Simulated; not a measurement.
# PbSe (Fm-3m): charge-density difference against the sublattices, by script

A script is to give a charge-density difference against the sublattices; the system is PbSe (Fm-3m).

All numbers are computed with an electronic-structure code, driven from Python. Level of theory: DFT PBEsol, plane waves, PAW.

## 1. The structure

The structure is cubic, space group Fm-3m (No. 225). Conventional cell: a = 6.121 Å, b = 6.121 Å, c = 6.121 Å, α = 90.00°, β = 90.00°, γ = 90.00°. Pb (site symmetry m-3m) has 6 Se at 3.06 Å as nearest neighbours. Around Se (site symmetry m-3m) lie 6 Pb at 3.06 Å.

The script holds or builds the structure itself.

## 2. The code

Input file pbse.py:

```python
'''Density of PbSe less that of its sublattices.'''

from dataclasses import dataclass

import dft as az
import numpy as np


@dataclass
class Options:
    occupations: str = 'Fermi-Dirac'
    xc: str = 'PBEsol'
    ecut: int = 460
    kgrid: tuple[int, ...] = (5, 5, 5)


opts = Options()

vectors0 = np.array([
    [0.0, 3.06065, 3.06065],
    [3.06065, 0.0, 3.06065],
    [3.06065, 3.06065, 0.0],
])
sites = [
    ('Pb', (0.0, 0.0, 0.0)),
    ('Se', (0.5, 0.5, 0.5)),
]


def crystal_on(cell):
    crystal = az.Crystal(lattice=az.Lattice.of(cell))
    for symbol, position in sites:
        crystal = crystal.atom(symbol, position)
    return crystal

# one cutoff and one grid for all runs, so that the fields can be subtracted
def solve(crystal):
    return (
        crystal.calculation()
        .occupations(opts.occupations)
        .functional(opts.xc)
        .basis(opts.ecut, grid_basis='typed')
        .kpoints(*opts.kgrid)
        .density()
        .run(threads=1)
    )


whole = solve(crystal_on(vectors0))
difference = whole.density().channels[0].density_e_per_ang3.copy()
binding = whole.report['free_energy_ev']
for element in ['Pb', 'Se']:
    part = az.Crystal(lattice=az.Lattice.of(vectors0))
    for symbol, position in sites:
        if symbol == element:
            part = part.atom(symbol, position)
    alone = solve(part)
    difference -= alone.density().channels[0].density_e_per_ang3
    binding -= alone.report['free_energy_ev']
    print(f'{element} sublattice: {alone.report["n_electrons"]:g} electrons, {alone.report["n_iterations"]} iterations')

voxel = abs(np.linalg.det(vectors0)) / difference.size
print(f'energy of the crystal less its unpolarised sublattices: {binding / len(sites):.4f} eV/atom')
print(f'net charge of the difference {difference.sum() * voxel:.5f} e, charge moved {0.5 * np.abs(difference).sum() * voxel:.3f} e')
print(f'extremes {difference.min():.4f} and {difference.max():.4f} e/A^3')
for (symbol, position) in sites:
    index = tuple(int(round(p * n)) % n for p, n in zip(position, difference.shape))
    print(f'  change of the pseudo-density at the grid point nearest {symbol}: {difference[index]:+.4f} e/A^3')
```

## 3. The calls as engine input

The package turns the script's settings into the engine's input (first run):

```yaml
crystal:
  lattice:
    - [0.0, 3.06065, 3.06065]
    - [3.06065, 0.0, 3.06065]
    - [3.06065, 3.06065, 0.0]
  atoms:
    - { symbol: Pb, position: [0.0, 0.0, 0.0] }
    - { symbol: Se, position: [0.5, 0.5, 0.5] }
basis:
  ecutwfc: 460.0
  fft_grid_basis: typed
kpoints:
  mp_grid:
    grid: [5, 5, 5]
hamiltonian:
  xc: pbesol
scf:
  occupations:
    method: fermi_dirac
output:
  write_density: true
```

## 4. The run

Command:

```sh
> python pbse.py
```

What it wrote:

```text
Pb sublattice: 14 electrons, 7 iterations
Se sublattice: 16 electrons, 6 iterations
energy of the crystal less its unpolarised sublattices: -2.4252 eV/atom
net charge of the difference 0.00000 e, charge moved 0.392 e
extremes -0.0607 and 0.0490 e/A^3
  change of the pseudo-density at the grid point nearest Pb: -0.0357 e/A^3
  change of the pseudo-density at the grid point nearest Se: -0.0607 e/A^3
```

Wall time 2.6 s (1 thread of Arm Neoverse V1, shared host); peak memory 0.36 GiB.

## 5. Inputs of later runs

The engine's inputs for the other runs:

Run 2, against run 1:

```diff
@@ -8 +7,0 @@
-    - { symbol: Se, position: [0.5, 0.5, 0.5] }
```

Run 3, against run 1:

```diff
@@ -7 +6,0 @@
-    - { symbol: Pb, position: [0.0, 0.0, 0.0] }
```

Lines on the test bed's own set-up are left out of the output.

## 6. What each run gave

One row for each of the 3 runs:

| run | system | energy (eV/atom) | volume (Å³/atom) | SCF cycles | CPU time (s) |
| --- | --- | --- | --- | --- | --- |
| 1 | PbSe (2 atoms) | -8590.1146 | 28.67 | 6 | 0.79 |
| 2 | Pb (1 atom) | -11753.8891 | 57.34 | 7 | 0.43 |
| 3 | Se (1 atom) | -5421.4897 | 57.34 | 6 | 0.49 |

Energies are free energies F = E - TS of the smeared occupations. Totals carry meaning only in balanced differences at one level of theory.

## 7. Summary of results

| quantity | value |
| --- | --- |
| charge moved | 0.392 e |
| crystal less its sublattices | -2.4252 eV/atom |
| runs compared | 3 |

All 3 runs converged (6 to 7 cycles). Spin-orbit coupling, which matters for elements this heavy, is left out. The fields are valence quantities on the plane-wave grid; their values near the nuclei depend on the potentials. Charge moved counts every rearrangement, bonding and polarisation too, and is no transfer between atoms; the bare sublattices are artificial references.
